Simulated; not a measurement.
The system is Br.

```
CELL_PARAMETERS angstrom
3.36325 -2.32255 0.00000
3.36325 2.32255 0.00000
0.00000 0.00000 8.70230
ATOMIC_POSITIONS crystal
Br 0.36510 0.63490 0.39010
Br 0.13490 0.86510 0.89010
Br 0.63490 0.36510 0.60990
Br 0.86510 0.13490 0.10990
```

| Item | Value |
| --- | --- |
| Program | unnamed code |
| Task | relaxation of cell and atoms |
| Functional | PBEsol |
| Dispersion | D4 |
| Potentials or basis | built-in PAW |
| Cutoff | 420 eV (not typed: the program's choice for these potentials) |
| k mesh | 7 × 7 × 3 |
| Occupations | fermi-dirac, width 0.05 eV |
| Spin | no spin polarisation |

At the start: volume 33.99 Å³/atom.

Q: Where does the relaxation end?

A: It ends after 9 steps and the volume is 28.43 Å³/atom (-16.3 %); space group Cmce (No. 64, to 0.05 Å).

Step by step:
| step | energy change (eV) | largest force (eV/Å) | volume (Å³) |
| --- | --- | --- | --- |
| 1 | 0.0000 | 0.7194 | 135.95 |
| 2 | -0.2030 | 0.4167 | 122.82 |
| 3 | -0.2871 | 0.1559 | 114.58 |
| 4 | -0.3128 | 0.0160 | 113.75 |
| 5 | -0.3193 | 0.0082 | 113.24 |
| 6 | -0.3197 | 0.0123 | 113.79 |
| 7 | -0.3207 | 0.0069 | 113.37 |
| 8 | -0.3207 | 0.0018 | 113.74 |
| 9 | -0.3187 | 0.0015 | 113.74 |

Final structure:
```
CELL_PARAMETERS angstrom
3.37731 -1.99096 0.00000
3.37731 1.99096 0.00000
0.00000 0.00000 8.45761
ATOMIC_POSITIONS crystal
Br 0.34146 0.65854 0.37959
Br 0.15854 0.84146 0.87959
Br 0.65854 0.34146 0.62041
Br 0.84146 0.15854 0.12041
```

Caveat: the volume moved by over 15 %; the plane-wave basis is chosen anew once the cell has moved, so the energies of steps on either side of that aren't comparable; the volume moved by -16 % from the deposited cell, more than functionals usually miss; the PAW data sets come from PBE, with cores solved anew for the run's functional, which leaves a small shift of forces and pressure.

The PBEsol+D4 cell relaxation behind this (4 atoms in its input) took 26 s (wall time) on 2 threads of Intel Xeon Platinum 8259CL (Skylake/Cascade Lake), with a peak memory of 0.46 GiB. Launch command: `dft run input.yaml --threads 2 --pin off --max-ram 5632MiB --backend cpu --events-out ev --progress --plain --runs-dir out`. The host was shared with other jobs. The program was a development build.
